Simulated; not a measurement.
The system is LaGe3Ir.

```
Ir La Ge
1.0
    -2.22362    2.22362    5.05176
     2.22362   -2.22362    5.05176
     2.22362    2.22362   -5.05176
Ir La Ge
1 1 3
Direct
  0.23877 0.23877 0.00000
  0.57853 0.57853 0.00000
  0.00049 0.00049 0.00000
  0.84263 0.34263 0.50000
  0.34263 0.84263 0.50000
```

The cell is a database's computed one.

Base run:

- Program: an electronic-structure code
- Functional: PBEsol
- Potentials or basis: built-in PAW
- Cutoff: 420 eV (not typed: the program's choice for these potentials)
- k mesh: 8 × 8 × 8
- Occupations: fermi-dirac, width 0.05 eV
- Spin: no spin polarisation
- Hubbard terms: Ir d U = 8 eV, La f U = 8 eV

Its results: band gap on the k mesh none (metal or under the smearing width); pressure -1.3 GPa; largest force 0.253 eV/Å.

Question: The run is repeated on the same cell with these changes: hubbard terms from Ir d U = 8 eV, La f U = 8 eV to Ir d U = 4 eV, La f U = 4 eV. What comes out?

Answer: Band gap on the k mesh none (metal or under the smearing width); pressure -1.9 GPa; largest force 0.132 eV/Å.

Caveats: the magnetic or orbital state may not be the lowest; spin-orbit coupling is left out, which moves the levels of the heavy elements; U without spin polarisation on a metal has little footing; the PAW data sets come from PBE, with cores solved anew for the run's functional, which leaves a small shift of forces and pressure; the U is typed as a test and isn't derived for this compound.

Of two timed runs behind this (PBEsol+U band structure; inputs of 5 atoms), the shorter took 73 s of wall time and the longer 96 s, on one thread of Intel Xeon at 2.3 GHz. Launch command: `dft run input.yaml --threads 1 --pin off --max-ram 3584MiB --backend cpu --events-out ev --progress --plain --runs-dir out`. The hosts were shared, and the program was a development build.
